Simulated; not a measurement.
Take a crystal in which Rh has been replaced by Ru on all its sites, with the cell rescaled by a rough guess (in some cases also distorted within its space group) and nothing relaxed:

```yaml
crystal:
  lattice:
    - [3.92752, 0.00000, 0.00000]
    - [0.00000, 3.92752, 0.00000]
    - [0.00000, 0.00000, 3.92752]
  atoms:
    - { symbol: Ru, position: [0.50000, 0.50000, 0.50000] }
    - { symbol: Pt, position: [0.50000, 0.00000, 0.00000] }
    - { symbol: Pt, position: [0.00000, 0.50000, 0.00000] }
    - { symbol: Pt, position: [0.00000, 0.00000, 0.50000] }
```

Method: DFT PBE, scalar-relativistic, plane waves, PAW.

Cutoff 420 eV; k points 10×10×10 on the computed 4-atom cell (Γ-centred); Gaussian smearing, width 0.10 eV; no spin polarisation.

Q: Will this cell want to expand or contract, and how hard?

A: The pressure is 0.2 GPa (positive in compression), so the cell would hardly change its volume.

Q: Is it a metal on this mesh?

A: Yes, a band crosses the Fermi level.

Q: What is its energy against the elements in their standard states?

A: +0.068 eV/atom at this unrelaxed geometry, with the elements in the same functional.

Spin-orbit coupling is left out, which matters for the bands of heavy elements.

Cost: 3 timed runs behind this took 4.2 to 7 s of wall time each, on 1 to 4 threads (processor not recorded). Among them: PBE single point, 7 s on one thread. Launch command of the longest: `dft run input.yaml --threads 1 --pin off --max-ram 1331MiB --backend cpu --events-out ev --progress --plain --runs-dir out`. The program was a development build.
